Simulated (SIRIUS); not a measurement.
AlRh under changes of volume

One of the cells (13.460 Å³/atom); the others are scaled copies at fixed shape and fractional positions:

```
Rh Al
1.0
     2.99704    0.00000    0.00000
     0.00000    2.99704    0.00000
     0.00000    0.00000    2.99704
Rh Al
1 1
Direct
  0.50000 0.50000 0.50000
  0.00000 0.00000 0.00000
```

The cell comes from a database or a generator and needn't be the stable form of this composition.

```yaml
Program: SIRIUS 7.10.0
Functional: PBEsol
Potentials_or_basis: PseudoDojo 0.4.1 PBEsol standard (scalar relativistic)
Cutoff: 1202 eV
Density_cutoff: 4809 eV
k_mesh: 9 × 9 × 9
Occupations: fermi-dirac, width 0.05 eV
Spin: no spin polarisation
```

| volume (Å³/atom) | energy over the lowest point (meV/atom) | pressure (GPa) |
| --- | --- | --- |
| 12.404 | ? | ? |
| 12.668 | 9.41 | 8.2 |
| 12.932 | 0.00 | 3.2 |
| 13.460 | 3.42 | -5.1 |
| 13.724 | 14.72 | -8.6 |
| 13.988 | 31.51 | -11.8 |

Question: What does the run at 12.404 Å³/atom give?

Answer: Energy over the lowest point 27.38 meV/atom; pressure 13.7 GPa.

Worked out: A Birch-Murnaghan fit of order 3 (a polynomial in V^(-2/3)) to the other rows has its minimum at 13.13 Å³/atom with B0 = V·E''(V) = 213 GPa and B' = 4.6. It gives 27.42 meV/atom at 12.404 Å³/atom, against the run's 27.38, and -dE/dV = 13.7 GPa, against 13.7.

Energies are extrapolated to zero smearing.

Time and hardware: 6 timed runs behind this (PBEsol single point; inputs of 2 atoms) needed 25 to 31 s of wall time each (median 25 s), on one thread of Arm Neoverse V2. The hosts were shared with other jobs, which can slow a run.
